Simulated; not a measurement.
K₂OsCl₆ single point

Input file of the program:

```yaml
crystal:
  lattice:
    - [0.0, 4.89547, 4.89547]
    - [4.89547, 0.0, 4.89547]
    - [4.89547, 4.89547, 0.0]
  atoms:
    - { symbol: K, position: [0.25, 0.25, 0.25] }
    - { symbol: K, position: [0.75, 0.75, 0.75] }
    - { symbol: Os, position: [0.0, 0.0, 0.0] }
    - { symbol: Cl, position: [0.757, 0.243, 0.243] }
    - { symbol: Cl, position: [0.243, 0.757, 0.243] }
    - { symbol: Cl, position: [0.243, 0.757, 0.757] }
    - { symbol: Cl, position: [0.757, 0.243, 0.757] }
    - { symbol: Cl, position: [0.243, 0.243, 0.757] }
    - { symbol: Cl, position: [0.757, 0.757, 0.243] }
  symmetry: { tolerance: 0.0003 }
kpoints:
  mp_grid: { grid: [6, 6, 6], shift: [0, 0, 0] }
  band_path:
    path:
      - [0.0, 0.0, 0.0]
      - [0.5, 0.0, 0.5]
      - [0.625, 0.25, 0.625]
      - [0.375, 0.375, 0.75]
      - [0.0, 0.0, 0.0]
      - [0.5, 0.5, 0.5]
      - [0.5, 0.25, 0.75]
      - [0.5, 0.0, 0.5]
    npoints: 8
magnetization:
  spin_polarized: false
scf:
  occupations: { method: fermi_dirac, width: 0.0269 }
  lower_state_search: "off"
  max_iter: 200
hamiltonian:
  pseudopotentials: { kind: paw }
  xc: pbe
basis:
  ecutwfc: 420
  fft_grid_basis: typed
output:
  forces: true
  stress: true
  eigenvalues: true
  bader: true
  populations: true
  elf: true
  write_potential: true
  volumetric_format: npy
  dos:
    e_range: [-12, 8]
    de: 0.05
    projected: { site_lists: { Cl: [Cl], K: [K], Os: [Os] } }
checkpoint:
  read: saved_state
```

The run starts from an earlier solution of this cell. 

Parts of the output:

```
Free energy (F): -20947.2553 eV
Harris-Foulkes:  -20947.2553 eV  (|F-HF|=9.93e-9)
Internal energy: -20947.2260 eV  (E = F + TS)
E sigma→0 (E₀):  -20947.2407 eV
Entropy (-TS):   -0.0293 eV (-3.256 meV/atom)
Fermi energy:    4.1673 eV
--- Per-component energies (eV) ---
  E_band       = -690.2841
  E_kinetic    = 2032.9658
  E_local      = -5087.7496  (includes V_loc(G=0)·N_el)
  E_nonlocal   = 193.3647
  E_hartree    = 1879.9626
  E_xc         = -1176.7781
  E_vxc        = -1341.7729  (∫ρ·V_xc dr)
  E_paw        = -14530.1069  (= ΣΔE_a)
  E_vpaw       = -247.0210  (= ΣTr[D̂ρ^β])
  E_aug_tail   = 0.0005  (compensation charges beyond the density's cutoff)
  E_ewald      = -4258.8849
  E_smearing   = -0.0293  (= −TS)
--- Forces (eV/Å), atoms counted from 1 ---
  atom   1  K      0.0000     0.0000     0.0000
  atom   2  K      0.0000     0.0000     0.0000
  atom   3  Os     0.0000     0.0000     0.0000
  atom   4  Cl    -0.5586     0.0000     0.0000
  atom   5  Cl     0.0000    -0.5586     0.0000
  atom   6  Cl     0.5586     0.0000     0.0000
  atom   7  Cl     0.0000     0.5586     0.0000
  atom   8  Cl     0.0000     0.0000    -0.5586
  atom   9  Cl     0.0000     0.0000     0.5586
--- Stress (GPa, compression-positive) ---
       -0.9881       0.0000       0.0000
        0.0000      -0.9881       0.0000
        0.0000       0.0000      -0.9881
  P = ⅓ Tr σ = -0.9881 GPa (-9.881 kbar)
--- Löwdin populations: 9 sites ---
  site symbol       q [e]
     0      K      8.2644
     1      K      8.2644
     2     Os     15.0663
     3     Cl      7.3483
     4     Cl      7.3483
     5     Cl      7.3483
     6     Cl      7.3483
     7     Cl      7.3483
     8     Cl      7.3483
  spilling = 0.0041 (of n_electrons = 76.0000)
--- Bader charges: 9 sites ---
  site symbol  charge [e]  shift [e]
     0      K      0.8781     0.0000
     1      K      0.8781     0.0000
     2     Os      1.3206     0.0078
     3     Cl     -0.5128     0.0013
     4     Cl     -0.5128     0.0013
     5     Cl     -0.5128     0.0013
     6     Cl     -0.5128     0.0013
     7     Cl     -0.5128     0.0013
     8     Cl     -0.5128     0.0013
```

Total energies depend on the potentials used, so only differences within one code and one set of settings carry meaning.

Origin: a database entry at a rescaled volume. Caveats: many states at the Fermi level without spin polarisation, so a magnetic state may lie lower.

The run behind this (9 atoms in its input) took 61 s of wall time on one thread (processor not recorded). The program was a development build.
